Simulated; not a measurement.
SmClO:

```
Sm Cl O
1.0
     3.98200    0.00000    0.00000
     0.00000    3.98200    0.00000
     0.00000    0.00000    6.72100
Sm Cl O
2 2 2
Direct
  0.50000 0.00000 0.83000
  0.00000 0.50000 0.17000
  0.50000 0.00000 0.37000
  0.00000 0.50000 0.63000
  0.50000 0.50000 0.00000
  0.00000 0.00000 0.00000
```

Below is the output of the program for this cell. Logs are shortened: lines on timing, memory, paths and dates and some standing lists are left out, and cuts for length are marked.

```text
Warning: where this run starts from atoms, the 4f shell of Sm (site 0, from 0) starts with a moment of 5.22 μB, by Hund's first rule and in the place of the 5.00 μB that the deck gives it, the electrons of either spin spread evenly over its orbitals. The first iterations hold it so, then one of them chooses the order of the orbitals in the run's own bands; that SCF has its whole band count from the start. From atoms the spins of two such shells start parallel, and a state with them opposed can lie lower; the other sense is tried behind the close alone, where the run goes by scf.lower_state_search: standard or full and nothing bars that. To start from spheres of the given moment, with no order chosen, type scf.initial_density.shell_occupations: []
Warning: where this run starts from atoms, the 4f shell of Sm (site 1, from 0) starts with a moment of 5.22 μB, by Hund's first rule and in the place of the 5.00 μB that the deck gives it, the electrons of either spin spread evenly over its orbitals. The first iterations hold it so, then one of them chooses the order of the orbitals in the run's own bands; that SCF has its whole band count from the start. From atoms the spins of two such shells start parallel, and a state with them opposed can lie lower; the other sense is tried behind the close alone, where the run goes by scf.lower_state_search: standard or full and nothing bars that. To start from spheres of the given moment, with no order chosen, type scf.initial_density.shell_occupations: []
Warning: RAYON_NUM_THREADS=2 ignored (pool sized by the plan → 2); use --threads N
band count auto-derived: 43 (N_el = 58.0; filled up to band 29; 41 by the electrons, moments and atoms)
Engine: dft, x86_64-unknown-linux-gnu
Pseudopotentials: kind: paw
Pseudopotential: Sm, paw, valence charge 16, recommended cutoff 420 eV (normal), Sm.paw
Pseudopotential: Cl, paw, valence charge 7, recommended cutoff 420 eV (normal), Cl.paw
Pseudopotential: O, paw, valence charge 6, recommended cutoff 420 eV (normal), O.paw
Functional definition: PBE
  parameter kappa = 0.804
  parameter beta = 0.06672455060314922
  exchange = pbe_x(kappa = kappa, mu = beta*pi^2/3)
  correlation = pbe_c(beta = beta)
[... 103 lines left out ...]
  E_aug_tail   = 0.005030  (compensation charges beyond the density's cutoff)
  E_ewald      = -4516.255438
  E_smearing   = -0.001151  (= −TS)
  E_closure    = 0.000000  (closes the sum)
  Σ components = -19794.342130   (vs F -19794.342130, Δ=0.00e0)
--- Forces (eV/Å), atoms counted from 1 ---
  atom   1  Sm    -0.12249057     0.00000000    -0.46051938
  atom   2  Sm     0.12249057     0.00000000     0.46051938
  atom   3  Cl     0.00784247     0.00000000    -0.00069404
  atom   4  Cl    -0.00784247     0.00000000     0.00069404
  atom   5  O      0.09130352     0.00000000    -0.01673805
  atom   6  O     -0.09130352     0.00000000     0.01673805
  max |Σ_I F_I| component: 5.55e-17 eV/Å
--- Stress (GPa, compression-positive) ---
        2.084758       0.000000       0.422382
        0.000000       2.196890       0.000000
        0.423181       0.000000       2.933131
  P = ⅓ Tr σ = 2.4049 GPa (24.049 kbar)
--- Band table (eV; the first three rows and the last of 120) ---
  k-point 0 ↑: bands = ["-29.5981", "-29.5063", "-10.3164", "-9.1316", "-9.1154", "-8.8646", "-8.8018", "-8.7936", "-7.0988", "-6.3078", "-4.7852", "-4.4392", "5.4653", "6.1607", "6.1650", "6.2737", "6.3457", "6.7096", "6.7135", "7.1808", "7.1959", "8.1532", "8.4493", "8.4578", "9.0403", "9.0585", "9.0912", "9.1245", "9.2132", "9.2223", "9.3252", "9.5041", "9.6156", "9.6799", "9.7446", "9.7703", "9.8885", "9.9894", "13.9768", "14.0583", "14.2050", "14.6811", "15.5789"]
  k-point 1 ↑: bands = ["-29.5978", "-29.5066", "-10.3064", "-9.1302", "-9.1140", "-8.9064", "-8.8073", "-8.7952", "-7.0988", "-6.1832", "-4.9247", "-4.3792", "5.1516", "6.1871", "6.1919", "6.3393", "6.5299", "6.5351", "6.6610", "7.4623", "7.4754", "7.9302", "8.2945", "8.3058", "9.0450", "9.0663", "9.0974", "9.1141", "9.2099", "9.2462", "9.3311", "9.5152", "9.6322", "9.6761", "9.7191", "9.7974", "9.8949", "9.9907", "14.1032", "14.2466", "14.5401", "15.2403", "15.6582"]
  k-point 2 ↑: bands = ["-29.5976", "-29.5068", "-10.2960", "-9.1287", "-9.1125", "-8.9491", "-8.8105", "-8.7968", "-7.0988", "-6.0378", "-5.0692", "-4.3367", "4.9393", "6.2448", "6.2508", "6.3330", "6.3762", "6.3805", "7.0613", "7.5986", "7.8727", "7.8785", "7.9577", "7.9780", "9.0480", "9.0813", "9.0964", "9.1039", "9.2050", "9.2650", "9.3363", "9.5272", "9.6486", "9.6719", "9.7056", "9.8115", "9.9013", "9.9922", "14.1529", "14.7464", "15.0553", "15.5047", "15.5627"]
  k-point 59 ↓: bands = ["-27.2178", "-27.2119", "-9.8415", "-9.8008", "-7.5052", "-7.4220", "-7.3155", "-7.2550", "-4.7725", "-4.6803", "-4.6131", "-4.4718", "5.2756", "5.5862", "5.5915", "5.9444", "6.9723", "7.1187", "7.4320", "7.4750", "7.6563", "7.6675", "7.9177", "7.9720", "12.6958", "12.7381", "12.7668", "12.7981", "12.9165", "12.9281", "13.1130", "13.1430", "13.2282", "13.2629", "13.2883", "13.2992", "13.4096", "13.4187", "15.2545", "15.3754", "15.9728", "16.1832", "16.7371"]
```

What input gives this log?

Single point with PBE, collinear spin, ferromagnetic start. The files as run (others can give the same):

input.yaml
```yaml
crystal:
  lattice:
    - [3.982, 0.0, 0.0]
    - [0.0, 3.982, 0.0]
    - [0.0, 0.0, 6.721]
  atoms:
    - { symbol: Sm, position: [0.5, 0.0, 0.83], spin: 5.0 }
    - { symbol: Sm, position: [0.0, 0.5, 0.17], spin: 5.0 }
    - { symbol: Cl, position: [0.5, 0.0, 0.37] }
    - { symbol: Cl, position: [0.0, 0.5, 0.63] }
    - { symbol: O, position: [0.5, 0.5, 0.0] }
    - { symbol: O, position: [0.0, 0.0, 0.0] }
hamiltonian:
  xc: pbe
  pseudopotentials: { kind: paw }
magnetization:
  spin_polarized: true
kpoints:
  mp_grid: { grid: [7, 7, 4] }
scf:
  occupations: { method: gaussian, width: 0.013 }
output:
  forces: true
  stress: true
  eigenvalues: true
```

Potentials or basis: built-in PAW.
Launch:
```sh
$ dft run input.yaml --threads 2 --pin off --max-ram 5632MiB --backend cpu --events-out ev --progress --plain --runs-dir out
```

Caveat: the magnetic or orbital state may not be the lowest; spin-orbit coupling is left out, which moves the levels of the heavy elements; the cell's inner coordinates are idealised or old, which leaves forces on the atoms; without U or exact exchange the f levels are misplaced, which can close gaps and shift moments and volumes.

Timing: the PBE single point behind this (6 atoms in its input) took 61 s (wall time) on 2 threads of Intel Xeon Platinum 8488C (Sapphire Rapids), with a peak memory of 0.84 GiB. The host was shared, and the program was a development build.
